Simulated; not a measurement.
Input and command of a calculation (plane waves; scalar-relativistic PAW potentials unless the input names others):

```yaml
crystal:
  lattice:
    - [4.0621035473, 0.0, 0.0]
    - [0.0, 4.0621035473, 0.0]
    - [0.0, 0.0, 7.6799928016]
  atoms:
    - { symbol: "Y", position: [0.5, 0.0, 0.6573541604] }
    - { symbol: "Y", position: [0.0, 0.5, 0.3426458396] }
    - { symbol: Ti, position: [0.0, 0.0, 0.0] }
    - { symbol: Ti, position: [0.5, 0.5, 0.0] }
    - { symbol: Ge, position: [0.5, 0.0, 0.2432048925] }
    - { symbol: Ge, position: [0.0, 0.5, 0.7567951075] }
basis:
  ecutwfc: "50 eV"
kpoints:
  mp_grid: { grid: [10, 10, 6] }
hamiltonian:
  xc: pbe
scf:
  occupations: { method: gaussian, width: 0.1 }
  max_iter: 50
output:
  forces: true
  eigenvalues: true
  stress: true
```

```bash
dft run input.yaml --threads 1 --pin off --max-ram 2560MiB --backend cpu --events-out ev --progress --plain --runs-dir out
```

Abridged log:
```
Pseudopotentials: kind: paw
Pseudopotential: Y, paw, valence charge 11, recommended cutoff 420 eV (normal)
Pseudopotential: Ti, paw, valence charge 12, recommended cutoff 420 eV (normal)
Pseudopotential: Ge, paw, valence charge 14, recommended cutoff 420 eV (normal)
Functional definition: PBE
Crystal: 6 atoms, lattice volume = 126.725 Å³
Basis set: ecut = 50 eV, 117 PW (Γ), exchange–correlation on 20×20×36 points (8 copies of the dense FFT grid, shifted against one another)
Bands: 45, of which v1, the nominal top of the filled ones, is band 37 counted from 1 (36 counted from 0)
Symmetry: 16 space group operations
Space group: P4/nmm (ITA 129), of the structure as read, at distance tolerance 5.0e-5 Å
k-points: 84 of 600
Initial density: superposition of atomic densities (neutral atoms: chi_scale 0, normalization atom), corrected by the library's trained network
Initial wavefunctions: pseudopotential atomic-orbital guess
Functional: x = pbe(κ = 0.804, μ = 0.21951497), c = pbe(β = 0.06672455)
SCF iter   1: F=—  HF=-20116.359606 eV  |F-HF|=—  |Δ(HF+E_count)|=         —  Δρ=1.60e0  dr2=2.46e3  ethr=1.77e-3  ⟨swp⟩=1.0  Hψ=8572  notcnv=0
SCF iter   2: F=—  HF=-18411.855464 eV  |F-HF|=—  |Δ(HF+E_count)|=    1.70e3  Δρ=1.76e-1  dr2=8.31e1  ethr=1.77e-3  ⟨swp⟩=8.0  Hψ=23068  notcnv=0  defer=138
SCF iter   3: F=—  HF=-18393.915940 eV  |F-HF|=—  |Δ(HF+E_count)|=    1.79e1  Δρ=5.67e-2  dr2=2.21e1  ethr=1.77e-3  ⟨swp⟩=8.0  Hψ=15035  notcnv=0  defer=127
SCF iter   4: F=—  HF=-18390.466047 eV  |F-HF|=—  |Δ(HF+E_count)|=    3.45e0  Δρ=1.03e-2  dr2=1.50e-1  ethr=1.77e-3  ⟨swp⟩=5.2  Hψ=8723  notcnv=0  defer=130
SCF iter   5: F=—  HF=-18390.437053 eV  |F-HF|=—  |Δ(HF+E_count)|=   2.90e-2  Δρ=1.64e-3  dr2=7.25e-3  ethr=2.03e-4  ⟨swp⟩=2.3  Hψ=5124  notcnv=0  defer=124
SCF iter   6: F=—  HF=-18390.436441 eV  |F-HF|=—  |Δ(HF+E_count)|=   6.13e-4  Δρ=3.97e-4  dr2=8.41e-4  ethr=9.80e-6  ⟨swp⟩=2.2  Hψ=4565  notcnv=0  defer=123
SCF iter   7: F=—  HF=-18390.436289 eV  |F-HF|=—  |Δ(HF+E_count)|=   1.51e-4  Δρ=1.24e-4  dr2=3.46e-5  ethr=1.14e-6  ⟨swp⟩=2.2  Hψ=4679  notcnv=0  defer=123
SCF iter   8: F=—  HF=-18390.304510 eV  |F-HF|=—  |Δ(HF+E_count)|=   1.32e-1  Δρ=3.09e-4  dr2=6.17e-4  ethr=4.68e-8  ⟨swp⟩=4.1  Hψ=8202  notcnv=0  defer=123
SCF iter   9: F=—  HF=-18390.304496 eV  |F-HF|=—  |Δ(HF+E_count)|=   1.39e-5  Δρ=2.80e-4  dr2=5.09e-4  ethr=4.68e-8  ⟨swp⟩=1.0  Hψ=3692  notcnv=0  defer=123
SCF iter  10: F=—  HF=-18390.304436 eV  |F-HF|=—  |Δ(HF+E_count)|=   6.03e-5  Δρ=2.57e-5  dr2=1.30e-6  ethr=4.68e-8  ⟨swp⟩=2.9  Hψ=6160  notcnv=0  defer=123
SCF iter  11: F=—  HF=-18390.304435 eV  |F-HF|=—  |Δ(HF+E_count)|=   3.61e-7  Δρ=4.57e-6  dr2=1.02e-7  ethr=1.35e-10  ⟨swp⟩=12.2  Hψ=19439  notcnv=0
SCF iter  12: F=-18390.304435 eV  HF=-18390.304435 eV  |F-HF|=1.33e-8  |Δ(HF+E_count)|=   1.74e-8  Δρ=1.73e-6  dr2=1.68e-8  ethr=1.35e-10  ⟨swp⟩=3.0  Hψ=8785  notcnv=0
SCF 1 converged in 12 iterations: F = -18390.304435 eV  dr2 = 1.68e-8
SCF converged after 12 iterations
Free energy (F): -18390.304435 eV
Harris-Foulkes:  -18390.304435 eV  (|F-HF|=1.33e-8)
Internal energy: -18390.281120 eV  (E = F + TS)
E sigma→0 (E₀):  -18390.292778 eV
Entropy (-TS):   -0.023315 eV (-3.886 meV/atom)
Fermi energy:    19.590434 eV
--- Forces (eV/Å), atoms counted from 1 ---
  atom   1  Y      0.00000000     0.00000000     5.49920768
  atom   2  Y      0.00000000     0.00000000    -5.49920768
  atom   3  Ti     0.00000000     0.00000000     0.00000000
  atom   4  Ti     0.00000000     0.00000000     0.00000000
  atom   5  Ge     0.00000000     0.00000000   -25.25849558
  atom   6  Ge     0.00000000     0.00000000    25.25849558
--- Stress (GPa, compression-positive) ---
    -2306.979441       0.000000       0.000000
        0.000000   -2306.979441       0.000000
        0.000000       0.000000   -2305.735600
  P = ⅓ Tr σ = -2306.5648 GPa (-23065.648 kbar)
```

Q: What should be changed?

A: The fault is a cutoff far too low (basis.ecutwfc: 420 → "50 eV", the first being the value of the sound run). Setting it back cures it. The log, from which this was withheld above, says: «Warning: basis.ecutwfc = 50 eV is below the records' recommended 420 eV, and the density's cutoff is lower with it unless basis.ecutrho_ratio is high enough to keep the records' density cutoff: compare with a run at a higher cutoff» The run converged all the same, with an energy at zero smearing 483.4 eV/atom above the reference's, pressure -2306.56 GPa, largest force 25.258 eV/Å, no gap on the mesh, so convergence alone doesn't show that an input is right. A reference run on usual settings, whose relaxation ended at this geometry, converged, and the end of its own relaxation has pressure 0.01 GPa, largest force 0.003 eV/Å, no gap on the mesh.

The run took 5.7 s on 1 thread of Arm Neoverse V1, with other jobs on the host, peak memory 0.32 GiB.